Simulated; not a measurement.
# Nb2O5: the cost of one run

Computed with an electronic-structure code (DFT PBEsol, scalar-relativistic, plane waves, PAW, unless a step's input says otherwise).

3 further runs of the same task are left out: 3 set aside as unsound or not needed.

## Step 1: The system as given

It takes space group C2/m (No. 12, monoclinic). Conventional cell: a = 12.868 Å, b = 3.820 Å, c = 3.958 Å, α = 90.00°, β = 90.66°, γ = 90.00°. Nb (site symmetry m) has 6 O at 1.78 to 2.19 Å in its first shell of neighbours. O (site symmetry m) is surrounded by 2 Nb at 1.78 to 2.17 Å. Around O (site symmetry 2/m) lie 2 Nb at 1.90 Å. O (site symmetry m) is surrounded by 3 Nb at 1.99 to 2.19 Å.

Coordinates:

```cif
data_structure
_symmetry_space_group_name_H-M 'P 1'
_symmetry_Int_Tables_number 1
_cell_length_a 6.7117
_cell_length_b 6.7117
_cell_length_c 3.9583
_cell_angle_alpha 90.633
_cell_angle_beta 90.633
_cell_angle_gamma 33.071
_cell_volume 97.29
loop_
_atom_site_label
_atom_site_type_symbol
_atom_site_fract_x
_atom_site_fract_y
_atom_site_fract_z
_atom_site_occupancy
Nb1 Nb 0.85338 0.85338 0.93762 1
Nb2 Nb 0.14662 0.14662 0.06238 1
O1 O 0.85114 0.85114 0.48675 1
O2 O 0.14886 0.14886 0.51325 1
O3 O 0.00000 0.00000 0.00000 1
O4 O 0.68485 0.68485 0.00376 1
O5 O 0.31515 0.31515 0.99624 1
```

It goes back to an entry of the Materials Project, which need not be the stable form.

It is the result of an earlier relaxation at this level (volume 13.90 Å³/atom; gap on the mesh: 2.17 eV).

The unstrained cell comes from an earlier run at this level (7 atoms, E(σ→0) -11801.2175 eV, gap 2.17 eV over the zone).

## Step 2: At -1.5 %

input.yaml reads:

```yaml
crystal:
  lattice:
    - [6.434074025, -1.9102044735, 0.0112946519]
    - [6.434074025, 1.9102044735, 0.0112946519]
    - [-0.0511268504, 0.0, 3.898621515]
  atoms:
    - { symbol: Nb, position: [0.8533779816, 0.8533779816, 0.9376219881] }
    - { symbol: Nb, position: [0.1466220184, 0.1466220184, 0.0623780119] }
    - { symbol: O, position: [0.8511423782, 0.8511423782, 0.4867474124] }
    - { symbol: O, position: [0.1488576218, 0.1488576218, 0.5132525876] }
    - { symbol: O, position: [0.0, 0.0, 0.0] }
    - { symbol: O, position: [0.6848451586, 0.6848451586, 0.0037574724] }
    - { symbol: O, position: [0.3151548414, 0.3151548414, 0.9962425276] }
basis:
  ecutwfc: 420
kpoints:
  mp_grid: { grid: [8, 8, 8] }
hamiltonian:
  xc: pbesol
scf:
  occupations: { method: gaussian, width: 0.02 }
output:
  forces: true
  stress: true
  eigenvalues: true
  write_density: true
  write_potential: true
  elf: true
  volumetric_format: npy
relax:
  adjacent_minimum: "off"
  f_tol: 0.008
  max_steps: 40
```

On the command line:

```bash
> dft run input.yaml --threads 2 --pin off --max-ram 5120MiB --backend cpu --events-out ev --progress --plain --runs-dir out
```

**Question.** How long does this run take on 2 threads of Arm Neoverse V2, shared host, and how much memory does it need?

About 86 s, with a peak of 0.64 GiB.
